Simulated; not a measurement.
## PbS: pressure and energy above lowest point against volume scale

Free energy against uniform scaling of the volume at fixed shape and fractions; periodic cell, basis, potentials, k mesh and filling as listed. The results are calculated, by an electronic-structure code.

The cell before it is scaled or strained (space group P-6m2, No. 187):
```
PbS
1.0
      4.0897     0.0000     0.0000
     -2.0448     3.5418     0.0000
      0.0000     0.0000     3.7882
Pb S
1 1
Direct
  0.00000 0.00000 0.00000
  0.66667 0.33333 0.50000
```

Settings of every row: functional LDA; dispersion none; potentials PAW; wave cutoff 500 eV; density cutoff 2000 eV; k mesh 6x6x6; k shift 0x0x0; occupations fermi dirac; smearing width 0.1 eV; spin none; SCF threshold exponent -9.

Limits: coarse k mesh, up to 40 meV an atom off; minimum outside the range; stress loosely converged; no spin-orbit coupling, which can matter with elements this heavy; the cell comes from a prototype or a list of computed structures and needn't be the stable phase.

```csv
row,volume scale,V (Å³/atom),pressure (GPa),energy above lowest point (meV/atom)
1,0.92,25.241,-0.21,0
2,0.9467,25.974,-1.87,4.8
3,0.9733,26.703,?,?
4,1,27.436,-4.52,34.6
5,1.0267,28.168,-5.57,57.7
6,1.0533,28.898,-6.46,85.2
7,1.08,29.631,-7.21,116.5
```

Question: what pressure and energy above lowest point should row 3 give?

Worked fit of pressure. Take u = (V_r/V)^(2/3) − 1 with V_r = 27.802 Å³ an atom, which is twice the finite (Eulerian) strain; such expansions in the strain, on which the Birch-Murnaghan equation of state is built, carry the rest volume and the bulk modulus. The shown rows have u = 0.06655, 0.04638, 0.00887, -0.00868, -0.02545, -0.04159. Least squares give pressure = −5.067 + 59.77 × u + 198.2 × u² GPa; a straight line predicts inner rows, each left out in turn, worse (root mean square 0.22 against 0.0018 GPa). All shown rows lie on it to the printed digit. The withheld row has u = 0.02725, so the fit gives −5.067 + 59.77 × (0.02725) + 198.2 × (0.02725)² = -3.29 GPa.

The calculation gave -3.29 GPa. The fit meets it to the printed digit.

Worked fit of energy above lowest point. Take u = (V_r/V)^(2/3) − 1 with V_r = 27.802 Å³ an atom, which is twice the finite (Eulerian) strain; such expansions in the strain, on which the Birch-Murnaghan equation of state is built, carry the rest volume and the bulk modulus. The shown rows have u = 0.06655, 0.04638, 0.00887, -0.00868, -0.02545, -0.04159. Least squares give energy above lowest point = 45.56 − 1319.2 × u + 9389 × u² + 2196 × u³ meV/atom; a parabola predicts inner rows, each left out in turn, worse (root mean square 0.11 against 0.027 meV/atom). All shown rows lie on it to the printed digit. The withheld row has u = 0.02725, so the fit gives 45.56 − 1319.2 × (0.02725) + 9389 × (0.02725)² + 2196 × (0.02725)³ = 16.6 meV/atom.

The calculation gave 16.7 meV/atom. The fit lies 0.1 meV/atom (0.086 % of the column's range) below it, one unit of the last digit.

Timing: 7 timed runs behind this (inputs of 2 atoms) needed 1.9 to 3.1 s of wall time each (median 2.3 s), on one thread of Arm Neoverse V2. The hosts were shared, so the times are rough. The program was a development build.
